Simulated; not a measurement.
**A run on CuO that went wrong**

Intended: CuO, PBE, plane waves and PAW. The input:

```yaml
crystal:
  lattice:
    - [2.8795009639, 0.0, 0.0]
    - [0.039072758, 2.8792794796, 0.0]
    - [0.0174953863, 0.0172449008, 5.1763391994]
  atoms:
    - { symbol: Cu, position: [1.4485, 0.0086, 2.5882] }
    - { symbol: Cu, position: [0.0195, 1.4396, 0.0] }
    - { symbol: O, position: [0.0479, 2.8788, 1.2947] }
    - { symbol: O, position: [2.8881, 0.0177, 3.8817] }
basis:
  ecutwfc: 420
kpoints:
  mp_grid: { grid: [8, 8, 4] }
hamiltonian:
  xc: pbe
scf:
  occupations: { method: gaussian, width: 0.1 }
  max_iter: 89
output:
  forces: true
  stress: true
  eigenvalues: true
```

Command:

```bash
dft run input.yaml --threads 1 --pin off --max-ram 2560MiB --backend cpu --events-out ev --progress --plain --runs-dir out
```

The program printed (HF is the Harris–Foulkes energy, dr2 the density residual in eV):

```text
Pseudopotential: Cu, paw, valence charge 19, recommended cutoff 420 eV (normal)
Pseudopotential: O, paw, valence charge 6, recommended cutoff 420 eV (normal)
Crystal: 4 atoms, lattice volume = 42.916 Å³
Basis set: ecut = 420 eV, 827 PW (Γ), exchange–correlation on 40×40×72 points (8 copies of the dense FFT grid, shifted against one another)
Bands: 30, of which v1, the nominal top of the filled ones, is band 25 counted from 1 (24 counted from 0)
Symmetry: 1 space group operations
Space group: P1 (ITA 1), of the structure as read, at distance tolerance 3.5e-5 Å
k-points: 132 of 256 (time reversal used)
Initial density: superposition of atomic densities, corrected by the library's trained network
SCF iter   1: HF=-14377.850516 eV  Δρ=1.08e-2  dr2=4.22e-2
SCF iter   2: HF=-14377.846863 eV  Δρ=5.71e-3  dr2=9.21e-3
SCF iter   3: HF=-14377.847134 eV  Δρ=6.38e-3  dr2=1.06e-2
SCF iter   4: HF=-14377.844720 eV  Δρ=1.94e-3  dr2=1.78e-3
   ...
SCF iter   9: HF=-14377.844587 eV  Δρ=2.13e-5  dr2=1.24e-7
SCF iter  10: HF=-14377.844587 eV  Δρ=1.85e-5  dr2=1.13e-7
SCF iter  11: F=-14377.844587 eV  HF=-14377.844587 eV  Δρ=7.77e-6  dr2=2.18e-8
SCF 1 converged in 11 iterations: F = -14377.844587 eV  dr2 = 2.18e-8
SCF converged after 11 iterations
Free energy (F): -14377.844587 eV
E sigma→0 (E₀):  -14377.836562 eV
Entropy (-TS):   -0.016050 eV (-4.012 meV/atom)
Fermi energy:    11.137330 eV
--- Forces (eV/Å), atoms counted from 1 ---
  atom   1  Cu     0.21750168    -0.91940329    -1.67316935
  atom   2  Cu     5.25300751    15.21969336    12.00145812
  atom   3  O      0.31543048     0.77595320     1.81288066
  atom   4  O     -5.78592969   -15.07622349   -12.14112419
--- Stress (GPa, compression-positive) ---
       12.028171      22.777610      17.271684
       22.777605      93.049979      34.125016
       17.271683      34.125023      20.819053
  P = ⅓ Tr σ = 41.9657 GPa (419.657 kbar)
```

Problem. Which fault does the input hold?
A. Cartesian positions typed as fractional ones
B. A smearing that washes the moments out
C. An atom left out of the cell, with fixed occupations
D. A Hubbard U on a species that isn't in the cell
E. Spin-orbit coupling without non-collinear spin

Solution. A. The positions, taken modulo the cell, no longer form the crystal. The cure is fractional positions.

Fix (which also takes the mesh and iteration limit of the reference run):

```diff
 crystal:
   atoms:
-    - { symbol: Cu, position: [1.4485, 0.0086, 2.5882] }
-    - { symbol: Cu, position: [0.0195, 1.4396, 0.0] }
-    - { symbol: O, position: [0.0479, 2.8788, 1.2947] }
-    - { symbol: O, position: [2.8881, 0.0177, 3.8817] }
+    - { symbol: Cu, position: [0.5, 0.0, 0.5] }
+    - { symbol: Cu, position: [0.0, 0.5, 0.0] }
+    - { symbol: O, position: [0.00157603, 0.99832822, 0.2501129] }
+    - { symbol: O, position: [0.99842397, 0.00167178, 0.7498871] }
 kpoints:
-  mp_grid: { grid: [8, 8, 4] }
+  mp_grid: { grid: [14, 14, 8] }
 scf:
-  max_iter: 89
```

With the mended input the run converges and gives a pressure of 5.81 GPa, a largest force of 0.011 eV/Å. The faulty run's energy lay 1.17 eV per atom higher.

Time of the mended run: 21 s on 1 thread of AMD EPYC 9B45 (Zen 5), on a shared host, peak memory 0.94 GiB.